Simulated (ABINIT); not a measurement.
Ta2C:

```
Ta C
1.0
     3.10590    0.00000    0.00000
    -1.55295    2.68979    0.00000
     0.00000    0.00000    4.94640
Ta C
2 1
Direct
  0.66667 0.33333 0.74799
  0.33333 0.66667 0.25201
  0.00000 0.00000 0.00000
```

Base run:

```yaml
Program: ABINIT 10.8.3 (patched build)
Functional: PBEsol
Potentials_or_basis: JTH PAW PBE v2.0
Cutoff: 626 eV
k_mesh: 10 × 10 × 6
Occupations: fermi-dirac, width 0.05 eV
Spin: no spin polarisation
```

Its results: band gap on the k mesh none (metal or under the smearing width); pressure -3.2 GPa; largest force 0.042 eV/Å.

Question: The run is repeated on the same cell with these changes: functional from PBEsol to PBE. What comes out?

Answer: Band gap on the k mesh none (metal or under the smearing width); pressure 3.7 GPa; largest force 0.222 eV/Å.

PBE binds less tightly than PBEsol, so the same cell stands under more pressure.

Caveats: the PAW data sets were made with another functional, which shifts forces and pressure a little (some runs).

Wall time of the runs with 3 atoms in the input: PBE single point, 90 s; PBEsol single point, 97 s. They ran on one thread of Arm Neoverse V1. Launch command: `abinit run.abi > log 2>&1`. This isn't a like-for-like benchmark. The hosts were shared with other jobs.
